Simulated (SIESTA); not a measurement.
BN in SIESTA: the effect of strain zz

BN:

```
N B
1.0
     0.00000    1.81300    1.74048
     1.81300    0.00000    1.74048
     1.81300    1.81300    0.00000
N B
1 1
Direct
  0.25000 0.25000 0.25000
  0.00000 0.00000 0.00000
```

The cell is a database's computed one.

The cell isn't the ideal one: cell strained along z.

Alike in all runs:

| Item | Value |
| --- | --- |
| Program | SIESTA 5.4.2 |
| Task | single point |
| Functional | PBE |
| Potentials or basis | PseudoDojo 0.4 standard (PBE files) |
| Basis | DZP (energy shift 0.003 Ry) |
| Grid cutoff | 800 Ry |
| Energy shift | 0.003 Ry |
| k mesh | 13 × 13 × 13 |
| Occupations | fermi-dirac, width 0.05 eV |
| Spin | no spin polarisation |

```tsv
strain zz	gap on the mesh (eV)	pressure (GPa)
-0.04	3.97	19.3
-0.02	4.31	10.6
-0.01	4.47	6.5
0	4.64	2.6
0.01	4.53	-1.2
0.02	4.43	-5.0
0.04	?	?
```

Task: What does the run with strain zz 0.04 give?

Result: gap on the mesh 4.24 eV; pressure -11.6 GPa.

Worked out: A parabola through the other rows of the gap on the mesh, of slope -24 eV per unit of strain zz there, extrapolates to 4.11 eV, against the run's 4.24. A parabola through the other rows of the pressure, of slope -334 GPa per unit of strain zz there, extrapolates to -11.9 GPa, against the run's -11.6.

Caveats: an odd mesh through Γ misses points on the zone boundary, where band edges often lie; the basis of atomic orbitals isn't converged, which shifts pressures, moduli and gaps.

Run times: 7 timed runs behind this (PBE single point; inputs of 2 atoms) took 59 to 79 s of wall time each (median 64 s), on one thread of Intel Xeon 6975P-C (Granite Rapids). Launch command of the longest: `siesta < BN.fdf > BN.out 2>&1`. The hosts were shared, so the times are rough.
